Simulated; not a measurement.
LaN, space group P6_3mc, an equation of state with a fit

With the program through its Python package.

At the Python prompt:
```pycon
>>> import warnings
>>> import dft as az
>>> import numpy as np
>>> FUNCTIONAL = "pbesol"
>>> FILLING = "fermi_dirac"
>>> WIDTH_EV = 0.05
>>> CUTOFF_EV = 500
>>> KMESH = (6, 6, 4)
>>> VECTORS = np.array([
...     [4.136223, 0.0, 0.0],
...     [-2.068111, 3.582074, 0.0],
...     [0.0, 0.0, 5.922593],
... ])
>>> SITES = [
...     ("La", (1 / 3, 2 / 3, 0.997548)),
...     ("La", (2 / 3, 1 / 3, 0.497548)),
...     ("N", (1 / 3, 2 / 3, 0.412452)),
...     ("N", (2 / 3, 1 / 3, 0.912452)),
... ]
>>> def build(cell):
...     crystal = az.Crystal(lattice=az.Lattice.of(cell))
...     for symbol, position in SITES:
...         crystal = crystal.atom(symbol, position)
...     return crystal
...
>>> warnings.simplefilter("ignore", az.DeckWarning)
>>> # uniform scaling of the cell
>>> volumes, energies = [], []
>>> for scale in np.linspace(0.95, 1.07, 5):
...     cell = VECTORS * scale ** (1 / 3)
...     base = (
...         build(cell).calculation()
...         .functional(FUNCTIONAL)
...         .occupations(FILLING, width=WIDTH_EV)
...         .basis(CUTOFF_EV)  # cutoff of the orbital basis
...         .kpoints(*KMESH)  # sampling of the Brillouin zone
...     )
...     data = base.run(threads=1).report
...     volumes.append(abs(np.linalg.det(cell)) / len(SITES))
...     energies.append(data["free_energy_ev"] / len(SITES))
...     print(f"V = {volumes[-1]:8.4f} A^3/atom  F = {energies[-1]:.5f} eV/atom")
...
V =  20.8408 A^3/atom  F = -3271.21268 eV/atom
V =  21.4989 A^3/atom  F = -3271.21656 eV/atom
V =  22.1570 A^3/atom  F = -3271.20806 eV/atom
V =  22.8152 A^3/atom  F = -3271.18891 eV/atom
V =  23.4733 A^3/atom  F = -3271.16062 eV/atom
>>> # third-order Birch-Murnaghan: a cubic in V^(-2/3)
>>> x = np.array(volumes) ** (-2 / 3)
>>> poly = np.polynomial.Polynomial.fit(x, energies, 3).convert()
>>> roots = poly.deriv().roots()
>>> x0 = min((r.real for r in roots if abs(r.imag) < 1e-9 and poly.deriv(2)(r.real) > 0), key=lambda r: abs(r - x.mean()))
>>> v0 = x0 ** -1.5
>>> b0 = 4 / 9 * poly.deriv(2)(x0) * v0 ** (-7 / 3) * 160.21766
>>> b1 = 4 + 2 / 3 * x0 * poly.deriv(3)(x0) / poly.deriv(2)(x0)
>>> print(f"V0 = {v0:.4f} A^3/atom, B0 = {b0:.1f} GPa, dB/dP = {b1:.2f}")
V0 = 21.3614 A^3/atom, B0 = 100.8 GPa, dB/dP = 3.94
```

A third-order Birch-Murnaghan fit through the 5 points has its minimum at 21.36 Å³ an atom, 2.6 % below the typed cell, with a bulk modulus of 101 GPa and dB/dP = 3.9. From that minimum the energy rises by 4.2 meV an atom on the compressed side and 56.2 meV on the expanded side. The window is off centre, so dB/dP is rough.

Reading the output:
- Total energies depend on the potentials; only differences at equal settings carry meaning.
- Shape and fractional positions are held along the curve, so the bulk modulus is an upper value where they are free to relax, by a factor of two or more in layered or hydrogen-bonded cells.
- The structure comes from a database of computed cells and needn't be a stable or known phase.
- Timing: 20 s on 1 thread of Intel(R) Xeon(R) Platinum 8259CL CPU @ 2.50GHz (Skylake/Cascade Lake), with other jobs on the host, peak memory 0.43 GiB.
